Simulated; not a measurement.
CsGeBr3, space group Pm-3m: an equation of state with a fit, run with an electronic-structure code through its Python package.

The script, `csgebr3.py`:
```python
"""Equation of state of CsGeBr3."""

import warnings

import dft as az
import numpy as np
from scipy.optimize import curve_fit

VECTORS = np.array([
    [5.5333, 0.0, 0.0],
    [0.0, 5.5333, 0.0],
    [0.0, 0.0, 5.5333],
])
SITES = [
    ("Cs", [0.0, 0.0, 0.0]),
    ("Ge", [0.5, 0.5, 0.5]),
    ("Br", [0.5, 0.5, 0.0]),
    ("Br", [0.5, 0.0, 0.5]),
    ("Br", [0.0, 0.5, 0.5]),
]


def crystal_on(cell):
    crystal = az.Crystal(lattice=az.Lattice.of(cell))
    for symbol, position in SITES:
        crystal = crystal.atom(symbol, position)
    return crystal

def vinet(v, e0, v0, b0, b1):
    eta = (v / v0) ** (1 / 3)
    return e0 + 2 * b0 * v0 / (b1 - 1) ** 2 * (2 - (5 + 3 * b1 * (eta - 1) - 3 * eta) * np.exp(-1.5 * (b1 - 1) * (eta - 1)))


def main() -> None:
    warnings.simplefilter("ignore", az.DeckWarning)

    # uniform scaling of the cell
    volumes, energies, pressures = [], [], []
    for scale in np.linspace(0.92, 1.08, 7):
        cell = VECTORS * scale ** (1 / 3)
        calculation = crystal_on(cell).calculation()
        calculation = calculation.occupations(az.OccupationsMethod.FIXED)
        calculation = calculation.basis(500)
        calculation = calculation.kpoints(3, 3, 3)
        calculation = calculation.stress()
        report = calculation.run().report
        volumes.append(abs(np.linalg.det(cell)) / len(SITES))
        energies.append(report["free_energy_ev"] / len(SITES))
        pressures.append(np.trace(report["stress_gpa"]) / 3)
        print(f"V = {volumes[-1]:8.4f} A^3/atom  F = {energies[-1]:.5f} eV/atom  P = {pressures[-1]:8.3f} GPa")

    guess = (min(energies), volumes[int(np.argmin(energies))], 0.5, 4.5)
    (e0, v0, b0, b1), _ = curve_fit(vinet, np.array(volumes), np.array(energies), p0=guess, maxfev=20000)
    print(f"Vinet fit: V0 = {v0:.4f} A^3/atom, B0 = {160.21766 * b0:.1f} GPa, B1 = {b1:.2f}")
    print("largest residual", round(1000 * float(np.abs(vinet(np.array(volumes), e0, v0, b0, b1) - energies).max()), 3), "meV/atom")


if __name__ == "__main__":
    main()
```

Its results, one of them left out:

| V (Å³/atom) | F less the lowest row shown (meV/atom) |
| --- | --- |
| 31.172 | 29.91 |
| 32.076 | ? |
| 32.980 | 6.02 |
| 33.883 | 1.10 |
| 34.787 | 0.00 |
| 35.690 | 2.22 |
| 36.594 | 7.31 |

What is the missing energy at 32.076 Å³ an atom?

A third-order Birch-Murnaghan fit, E = E0 + (9 V0 B0 / 16) [(t - 1)³ B' + (t - 1)² (6 - 4t)] with t = (V0/V)^(2/3), through the 6 rows shown gives V0 = 34.613 Å³, B0 = 23.1 GPa, B' = 4.58 and E0 = -0.06 meV. At V = 32.076 Å³, t = 1.05205, and the fit interpolates to 15.39 meV. The run gave 15.39 meV, a miss of 0.00 meV.

What to keep in mind:
- Pressure is positive in compression.
- No functional is typed, so the default, PBE, holds.
- The structure comes from a database of computed cells and needn't be a stable or known phase.
- Cost: roughly 6 core-seconds.
